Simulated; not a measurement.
Write the native input for the program that does the following.

| Item | Value |
| --- | --- |
| Task | single point |
| Functional | PBEsol |
| Potentials or basis | built-in PAW |
| Cutoff | 420 eV (not typed: the program's choice for these potentials) |
| k mesh | 7 × 6 × 3 |
| Occupations | fermi-dirac, width 0.05 eV |
| Spin | collinear spin, ferromagnetic start |
| Starting moments | [2.5, 2.5, 0.0, 0.0, 0.0, 0.0] μB |
| Fixed moment | 5 μB |

The system is VClO.

```xyz
6
Lattice="3.3000 0.0000 0.0000 0.0000 3.7800 0.0000 0.0000 0.0000 7.9100" Properties=species:S:1:pos:R:3 pbc="T T T"
V     1.6500    0.0000    7.0019
V     0.0000    1.8900    0.9081
Cl    0.0000    0.0000    5.3163
Cl    1.6500    1.8900    2.5937
O     0.0000    0.0000    0.3623
O     1.6500    1.8900    7.5477
```

One way to write it, as run:

input.yaml

```yaml
crystal:
  lattice:
    - [3.3, 0.0, 0.0]
    - [0.0, 3.78, 0.0]
    - [0.0, 0.0, 7.91]
  atoms:
    - { symbol: V, position: [0.5, 0.0, 0.8852], spin: 2.5 }
    - { symbol: V, position: [0.0, 0.5, 0.1148], spin: 2.5 }
    - { symbol: Cl, position: [0.0, 0.0, 0.6721] }
    - { symbol: Cl, position: [0.5, 0.5, 0.3279] }
    - { symbol: O, position: [0.0, 0.0, 0.0458] }
    - { symbol: O, position: [0.5, 0.5, 0.9542] }
hamiltonian:
  xc: pbesol
  pseudopotentials: { kind: paw }
magnetization:
  spin_polarized: true
  initial_magnetization: 5.0
  spin_locking: { lock_magnetization: hard }
kpoints:
  mp_grid: { grid: [7, 6, 3] }
scf:
  occupations: { method: fermi_dirac, width: 0.05 }
  lower_state_search: "off"
output:
  forces: true
  stress: true
  eigenvalues: true
```

Potentials or basis: built-in PAW.

Launch:

```sh
$ dft run input.yaml --threads 2 --pin off --max-ram 5632MiB --backend cpu --events-out ev --progress --plain --runs-dir out
```

It gave:

```json
{
  "Pressure": "0.2 GPa",
  "Largest force": "0.668 eV/Å",
  "Net moment": "5.00 μB per cell",
  "Absolute moment": "5.00 μB per cell",
  "Site moments": "V +1.64; Cl +0.13; O +0.07 μB"
}
```

Caveat: the total moment is fixed, so each spin has its own Fermi level; the PAW data sets come from PBE, with cores solved anew for the run's functional, which leaves a small shift of forces and pressure; the thresholds are loose for stress.

Run time: 11 s on 2 threads of Arm Neoverse V1, with other jobs on the host, peak memory 0.47 GiB.
